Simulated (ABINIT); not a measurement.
Runs of ABINIT 10.8.3 (patched build) on MnSe. The structure is cubic, space group Fm-3m (No. 225). Conventional cell: a = 5.469 Å, b = 5.469 Å, c = 5.469 Å, α = 90.00°, β = 90.00°, γ = 90.00°. Mn (site symmetry m-3m) is surrounded by 6 Se at 2.73 Å. Around Se (site symmetry m-3m) lie 6 Mn at 2.73 Å. The cell is a database's computed one.

```tsv
task	level	potentials or basis	U	cell	k mesh	cutoff (eV)	double counting (usepawu)	occupation projector (dmatpuopt)	perturbed atom	perturbed element	parameter computed	mesh quality	gap on the mesh (eV)	pressure (GPa)	moment (μB)
Hubbard U by linear response	RPBE+U	unnamed-code PAW PBE default generated set, frozen core	Mn d U = 2 eV	as given	4 × 4 × 4	419	1	3	1	Mn	U	coarse	none	4.1	4.93
single point	PBEsol	PseudoDojo NC SR PBEsol v0.4.1 standard	-	as given	6 × 6 × 6	1143	-	-	-	-	-	not flagged	none	(b)	4.67
relaxation of cell and atoms	BLYP	unnamed-code PAW PBE default generated set, frozen core	-	relaxed	6 × 6 × 6	419	-	-	-	-	-	not flagged	none	0.0	4.63
Hund's J by linear response	PBEsol+U	unnamed-code PAW PBE default generated set, frozen core	Mn d U = 0 eV	as given	4 × 4 × 4	419	1	1	1	Mn	J	coarse	none	-6.6	4.63
Hubbard U by linear response	BLYP+U	unnamed-code PAW PBE default generated set, frozen core	Mn d U = 0 eV	cell relaxed at zero pressure by an earlier run	4 × 4 × 4	419	1	3	1	Mn	U	coarse	none	(a)	4.54
```

Alike in all rows: spin collinear, ferromagnetic start; smearing fermi-dirac 0.05 eV.

Fill in the values left out.

(a) -0.6; (b) -7.2.

Caveats: some runs use coarse meshes; a cell with one magnetic atom can't hold antiferromagnetic order, which such compounds often take; the PAW data sets were made with another functional, which shifts forces and pressure a little (some runs); the atomic spheres overlap (some runs); the shifted atom has its images in every cell, so this scalar value isn't converged in cell size and belongs to these projectors alone (some runs); semilocal functionals often make such compounds metallic where correlation or magnetic order opens a gap, which also shifts bond lengths (some runs).

A k mesh can miss the band edges, and the runs leave out spin-orbit coupling on Se.

A gap of «none» marks a metal or a gap under the smearing width.

Run times: 5 timed runs behind this (inputs of 2 atoms) took 2.4 to 10 min of wall time each (median 6.7 min), on one thread of Arm Neoverse V1 or Intel Xeon Platinum 8259CL (Skylake/Cascade Lake). Of these: PBEsol single point, 2.4 min; BLYP cell relaxation, 5.3 min. This isn't a like-for-like benchmark. The hosts were shared, so the times are rough.
